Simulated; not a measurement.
# BeCo (Pm-3m): further runs, part 2 of 2

## 4. Relaxation of cell and atoms, PBEsol, collinear spin, ferromagnetic start, target pressure 5 GPa, at which the enthalpy is minimised

The input, input.yaml:

```yaml
crystal:
  lattice:
    - [2.606, 0.0, 0.0]
    - [0.0, 2.606, 0.0]
    - [0.0, 0.0, 2.606]
  atoms:
    - { symbol: Co, position: [0.5, 0.5, 0.5], spin: 2.0 }
    - { symbol: Be, position: [0.0, 0.0, 0.0] }
hamiltonian:
  xc: pbesol
  pseudopotentials: { kind: paw }
magnetization:
  spin_polarized: true
kpoints:
  mp_grid: { grid: [10, 10, 10] }
scf:
  occupations: { method: fermi_dirac, width: 0.05 }
output:
  forces: true
  stress: true
  eigenvalues: true
relax:
  f_tol: 0.01
  max_steps: 40
  cell: { stress_tol: 0.05, p_target: 5.0 }
```

Started as:

```
dft run input.yaml --threads 2 --pin off --max-ram 5632MiB --backend cpu --events-out ev --progress --plain --runs-dir out
```

Wall time 7.5 s (2 threads of Intel Xeon 6975P-C (Granite Rapids), shared host); peak memory 0.35 GiB.

It converged, with:

```yaml
Free_energy: -5183.9871 eV
Relaxed_volume: 8.26 Å³/atom
Relaxed_cell: a = 2.547 Å, b = 2.547 Å, c = 2.547 Å, α = 90.00°, β = 90.00°, γ = 90.00°
Space_group_after_relaxing_to_0.05_Å: Pm-3m (No. 221)
Energy_change_on_relaxing_the_enthalpy_is_what_falls: -8.6 meV/atom
Ionic_steps: 7
Pressure_after_relaxing: 5.0 GPa
Band_gap_on_the_k_mesh: none (metal or under the smearing width)
Net_moment: 0.36 μB per cell
Absolute_moment: 0.41 μB per cell
Site_moments: Co +0.38; Be -0.01 μB
```

Step by step:
```tsv
step	energy change (eV)	largest force (eV/Å)	volume (Å³)
1	0.0000	0.0000	17.70
2	-0.0223	0.0000	17.06
3	-0.0161	0.0000	16.47
4	-0.0181	0.0000	16.53
5	-0.0174	0.0000	16.53
6	-0.0172	0.0000	16.52
7	-0.0172	0.0000	16.52
```

Final structure:
```
CELL_PARAMETERS angstrom
2.54704 0.00000 0.00000
0.00000 2.54704 0.00000
0.00000 0.00000 2.54704
ATOMIC_POSITIONS crystal
Co 0.50000 0.50000 0.50000
Be 0.00000 0.00000 0.00000
```

Levels at points of the mesh, in eV from the Fermi level:
Spin up:
```
              k point  band 6  band 7  band 8  band 9  band 10  band 11  band 12  band 13  band 14  band 15
   (0.00, 0.00, 0.00)   -3.07   -3.07   -0.22   -0.22    -0.22     7.96     7.96     7.96    15.73    15.73
  (0.00, 0.00, -0.50)   -4.26   -2.53   -1.53   -1.53    -0.11     1.38    13.01    13.01    15.74    18.32
 (0.00, -0.50, -0.50)   -2.62   -1.44   -1.44   -1.04    -1.04     0.53     6.77     7.61    13.01    20.65
(-0.50, -0.50, -0.50)   -4.30   -4.30    0.58    0.58     6.89     6.89     6.89     7.61     7.61     7.61
```
Spin down:
```
              k point  band 5  band 6  band 7  band 8  band 9  band 10  band 11  band 12  band 13  band 14
   (0.00, 0.00, 0.00)   -9.92   -2.81   -2.81    0.22    0.22     0.22     7.95     7.95     7.95    15.80
  (0.00, 0.00, -0.50)   -6.28   -4.26   -2.25   -1.16   -1.16     0.33     1.69    13.05    13.05    15.70
 (0.00, -0.50, -0.50)   -4.35   -2.37   -1.44   -1.44   -0.63    -0.63     0.88     6.95     7.82    12.96
(-0.50, -0.50, -0.50)   -4.08   -4.08   -4.08    0.93    0.93     6.95     6.95     6.95     7.81     7.81
```

Caveat: the plane-wave basis is chosen anew once the cell has moved, so the energies of steps on either side of that aren't comparable; the PAW data sets come from PBE, with cores solved anew for the run's functional, which leaves a small shift of forces and pressure.

## 5. Relaxation of cell and atoms, PBEsol, collinear spin, ferromagnetic start, target pressure 10 GPa, at which the enthalpy is minimised

Edit input.yaml of step 4 so:

```diff
@@ -24,2 +24,2 @@
   max_steps: 40
-  cell: { stress_tol: 0.05, p_target: 5.0 }
+  cell: { stress_tol: 0.05, p_target: 10.0 }
```

Potentials or basis: built-in PAW.

Started as:

```
dft run input.yaml --threads 2 --pin off --max-ram 5632MiB --backend cpu --events-out ev --progress --plain --runs-dir out
```

Log:

```text
Warning: RAYON_NUM_THREADS=2 ignored (pool sized by the plan → 2); use --threads N
Engine: dft, x86_64-unknown-linux-gnu
Pseudopotentials: kind: paw
Pseudopotential: Co, paw, valence charge 17, recommended cutoff 420 eV (normal), Co.paw
Pseudopotential: Be, paw, valence charge 2, recommended cutoff 420 eV (normal), Be.paw
Functional definition: PBEsol
  exchange = pbesol_x
  correlation = pbesol_c
Crystal: 2 atoms, lattice volume = 17.698 Å³
Basis set: ecut = 420 eV, 341 PW (Γ), exchange–correlation on 36×36×36 points (8 copies of the dense FFT grid, shifted against one another)
Bands: 15, of which v1, the nominal top of the filled ones, is band 10 counted from 1 (9 counted from 0)
Symmetry: 48 space group operations
Space group: Pm-3m (ITA 221), of the structure as read, at distance tolerance 2.6e-5 Å
Magnetic group: BNS 221.92 (UNI 1594), of the structure as read, at distance tolerance 2.6e-5 Å
k-points: 56 of 1000
Non-local potential: Co, projectors of the file, l = 0: 3, l = 1: 2, l = 2: 3, l = 3: 1
Non-local potential: Be, projectors of the file, l = 0: 2, l = 1: 2, l = 2: 1
PAW form: soft (Blöchl's): semilocal exchange-correlation on the pseudo side does not see the compensation charge
PAW frozen core: Co, regenerated for the run's functional, and the local potential with it (the file was generated under x = pbe(κ = 0.804, μ = 0.2195149727645171), c = pbe(β = 0.06672455060314922))
PAW frozen core: Be, regenerated for the run's functional, and the local potential with it (the file was generated under x = pbe(κ = 0.804, μ = 0.2195149727645171), c = pbe(β = 0.06672455060314922))
PAW one-centre angular grid: Co, 590 points (default); XC on 64 Gauss nodes
PAW one-centre angular grid: Be, 110 points (default); XC on 64 Gauss nodes
Initial density: superposition of atomic densities (chi_scale 0.1, normalization cell)
Starting moments: Σ|m| = 2 μB on 1 of 2 sites
Initial wavefunctions: pseudopotential atomic-orbital guess
Functional: x = pbesol(κ = 0.804, μ = 0.12345679012345678), c = pbesol(β = 0.046)
SCF iter   1: F=—  HF=-5183.920624 eV  |F-HF|=—  |Δ(HF+E_count)|=         —  Δρ=1.17e-1 (↑1.17e-1 ↓7.13e-2)  dr2=4.11e0  dr2_m=1.29e-1  M=1.448 μB ∫|m|=1.685 μB  β_m=0.30  ethr=3.10e-3  ⟨swp⟩=5.1  Hψ=8123  notcnv=0
Mixer restart at iter 1: flushing history
preconditioner: auto → none  [metal: Δε(μ)=0.035 eV  Ē_g=11.190 eV  σ=0.050 eV  W_gap=0.17  n_scr=6 (ndim 8)  ℏωp=29.3 eV  f_vac=0.000  D(μ)=1.82/eV (n_scr^D=26)  sad-step TF]
SCF iter   2: F=—  HF=-5182.581261 eV  |F-HF|=—  |Δ(HF+E_count)|=    1.34e0  Δρ=3.26e-2 (↑3.26e-2 ↓2.05e-2)  dr2=1.14e-1  dr2_m=9.77e-2  M=1.377 μB ∫|m|=1.617 μB  β_m=0.32  ethr=3.10e-3  ⟨swp⟩=2.6  Hψ=3939  notcnv=0  defer=83
SCF iter   3: F=—  HF=-5183.011120 eV  |F-HF|=—  |Δ(HF+E_count)|=         —  Δρ=1.34e-1 (↑1.34e-1 ↓8.28e-2)  dr2=4.45e-1  dr2_m=1.87e0  M=0.705 μB ∫|m|=0.829 μB  β_m=1.00  ethr=5.98e-4  ⟨swp⟩=2.6  Hψ=3053  notcnv=0  defer=84
Mixer restart at iter 3: flushing history
SCF iter   4: F=—  HF=-5185.264191 eV  |F-HF|=—  |Δ(HF+E_count)|=    2.25e0  Δρ=1.98e-1 (↑1.49e-1 ↓1.98e-1)  dr2=1.39e1  dr2_m=1.13e-1  M=0.485 μB ∫|m|=0.599 μB  β_m=0.32  ethr=2.63e-4  ⟨swp⟩=4.1  Hψ=4637  notcnv=0  defer=85
[... 135 lines left out ...]
Free energy (F): -5183.971405 eV
Harris-Foulkes:  -5183.971405 eV  (|F-HF|=9.09e-13)
Internal energy: -5183.957000 eV  (E = F + TS)
E sigma→0 (E₀):  -5183.964202 eV
Entropy (-TS):   -0.014405 eV (-7.202 meV/atom)
Fermi energy:    15.916690 eV
--- Per-component energies (eV) ---
  E_band       = -260.489246
  E_kinetic    = 481.961568
  E_local      = -3285.408697  (includes V_loc(G=0)·N_el)
  E_nonlocal   = 460.585926
  E_hartree    = 1401.012472
  E_xc         = -179.884585
  E_vxc        = -228.630386  (∫ρ·V_xc dr)
  E_paw        = -1541.027949  (= ΣΔE_a)
  E_vpaw       = -491.022619  (= ΣTr[D̂ρ^β])
  E_aug_tail   = 0.000059  (compensation charges beyond the density's cutoff)
  E_ewald      = -2521.393744
  E_core_change = 0.197951  (= ΣΔE_core)
  E_smearing   = -0.014405  (= −TS)
  E_closure    = -0.000000  (closes the sum)
  Σ components = -5183.971405   (vs F -5183.971405, Δ=0.00e0)
--- Forces (eV/Å), atoms counted from 1 ---
  atom   1  Co    -0.00000000     0.00000000    -0.00000000
  atom   2  Be     0.00000000     0.00000000    -0.00000000
  max |Σ_I F_I| component: 5.86e-29 eV/Å
--- Stress (GPa, compression-positive) ---
       10.000453       0.000000      -0.000000
        0.000000      10.000453      -0.000000
       -0.000000      -0.000000      10.000453
  P = ⅓ Tr σ = 10.0005 GPa (100.005 kbar)
--- Band table (eV; the first three rows and the last of 112) ---
  k-point 0 ↑: bands = ["-78.5216", "-41.8752", "-41.8752", "-41.8752", "5.8740", "12.7818", "12.7818", "15.7197", "15.7197", "15.7197", "23.9776", "23.9776", "23.9776", "31.8534", "31.8534"]
  k-point 1 ↑: bands = ["-78.5201", "-41.8903", "-41.8738", "-41.8738", "6.0876", "12.8102", "12.8314", "15.5612", "15.5612", "15.7303", "22.8854", "24.3407", "24.3407", "31.8478", "33.0909"]
  k-point 2 ↑: bands = ["-78.5162", "-41.9298", "-41.8704", "-41.8704", "6.7064", "12.8374", "12.9640", "15.1837", "15.1837", "15.7581", "20.8161", "25.3320", "25.3320", "31.8326", "35.3087"]
  k-point 55 ↓: bands = ["-78.0697", "-41.6030", "-41.6030", "-41.6030", "11.7210", "11.7210", "11.7210", "16.8648", "16.8648", "22.9711", "22.9711", "22.9711", "23.8578", "23.8578", "23.8578"]
--- Relaxed structure (6 steps of the walk, 6 accepted, 2 SCFs on fresh bases) ---
  F+E_penalty+E_count = -5183.97140457 eV   max|allowed force component| = 2.958e-29 eV/Å   (the final SCF, on the basis selected at the relaxed cell)
  cell:  # Å, volume = 16.1860 Å³
    - [2.5295666731771806, 3.300161206788544e-34, 4.4838056517765335e-34]
    - [1.1645857632466567e-33, 2.5295666731771806, 6.419766481290785e-35]
    - [5.125782299905612e-34, 6.419766481290785e-35, 2.5295666731771806]
  atoms:
    - { symbol: Co, position: [0.49999999999999994, 0.49999999999999994, 0.49999999999999994] }
    - { symbol: Be, position: [-7.17310152003377e-46, 1.1547450260527251e-36, 7.698300173862207e-37] }
```

Wall time 7.7 s (2 threads of Intel Xeon 6975P-C (Granite Rapids), shared host); peak memory 0.36 GiB.

What came out:

```yaml
Free_energy: -5183.9714 eV
Relaxed_volume: 8.09 Å³/atom
Relaxed_cell: a = 2.530 Å, b = 2.530 Å, c = 2.530 Å, α = 90.00°, β = 90.00°, γ = 90.00°
Space_group_after_relaxing_to_0.05_Å: Pm-3m (No. 221)
Energy_change_on_relaxing_the_enthalpy_is_what_falls: -0.8 meV/atom
Ionic_steps: 8
Pressure_after_relaxing: 10.0 GPa
Band_gap_on_the_k_mesh: none (metal or under the smearing width)
Net_moment: 0.33 μB per cell
Absolute_moment: 0.37 μB per cell
Site_moments: Co +0.34; Be -0.01 μB
```

The path:
```csv
step,energy change (eV),largest force (eV/Å),volume (Å³)
1,0.0000,0.0000,17.70
2,-0.0233,0.0000,16.84
3,0.0034,0.0000,16.10
4,-0.0028,0.0000,16.20
5,-0.0025,0.0000,16.19
6,-0.0018,0.0000,16.19
7,-0.0015,0.0000,16.19
8,-0.0015,0.0000,16.19
```

Final structure:
```yaml
crystal:
  lattice:
    - [2.52957, 0.00000, 0.00000]
    - [0.00000, 2.52957, 0.00000]
    - [0.00000, 0.00000, 2.52957]
  atoms:
    - { symbol: Co, position: [0.50000, 0.50000, 0.50000] }
    - { symbol: Be, position: [0.00000, 0.00000, 0.00000] }
```

Caveat: the plane-wave basis is chosen anew once the cell has moved, so the energies of steps on either side of that aren't comparable; the PAW data sets come from PBE, with cores solved anew for the run's functional, which leaves a small shift of forces and pressure.

## 6. Summary

| cell | target pressure (GPa) | gap on the mesh (eV) | pressure (GPa) | moment (μB) |
| --- | --- | --- | --- | --- |
| relaxed | 0 | none | 0.0 | 0.39 |
| relaxed to 2 GPa | 2 | none | 2.0 | 0.38 |
| relaxed to 5 GPa | 5 | none | 5.0 | 0.36 |
| relaxed to 10 GPa | 10 | none | 10.0 | 0.33 |

Alike in all rows: task relaxation of cell and atoms; level PBEsol; potentials or basis built-in PAW; spin collinear, ferromagnetic start; k mesh 10 × 10 × 10; cutoff (eV) 420; smearing fermi-dirac 0.05 eV.

Caveats: the plane-wave basis is chosen anew once the cell has moved, so the energies of steps on either side of that aren't comparable; the PAW data sets come from PBE, with cores solved anew for the run's functional, which leaves a small shift of forces and pressure.

Absolute energies hang on the potentials; compare differences alone.
